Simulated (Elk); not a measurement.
The system is HgS.

```
CELL_PARAMETERS angstrom
4.14500 0.00000 0.00000
-2.07250 3.58968 0.00000
0.00000 0.00000 9.49600
ATOMIC_POSITIONS crystal
Hg 0.28020 0.28020 0.00000
Hg 0.00000 0.71980 0.33333
Hg 0.71980 0.00000 0.66667
S 0.51110 0.51110 0.50000
S 0.00000 0.48890 0.83333
S 0.48890 0.00000 0.16667
```

Measurements of this composition are mostly on another form, of space group No. 152.

Base run:

| Item | Value |
| --- | --- |
| Program | Elk 11.2.3 (patched build) |
| Functional | TB-mBJ |
| Potentials or basis | APW+lo |
| rgkmax | 8 |
| k mesh | 8 × 8 × 3 |
| Occupations | fermi-dirac, width 0.05 eV |
| Spin | no spin polarisation |

Its results: band gap on the k mesh 2.12 eV, indirect (least direct gap 2.18 eV).

The run is repeated on the same cell with these changes: functional from TB-mBJ to PBEsol. What comes out?

Band gap on the k mesh 1.34 eV, indirect (least direct gap 1.38 eV).

Caveats: spin-orbit coupling is left out, which moves the levels of the heavy elements; some core charge leaks from the spheres; this is a model potential without an energy functional, so only levels have meaning (some runs).

Wall-clock times with 6 atoms in the input: PBEsol band structure, 3.5 min; TB-mBJ band structure, 14 min. They ran on 8 threads of Arm Neoverse V1. Launch command: `OMP_NUM_THREADS=8 elk`. The times give a sense of scale, and aren't a controlled comparison. The hosts were shared, so the times are rough.
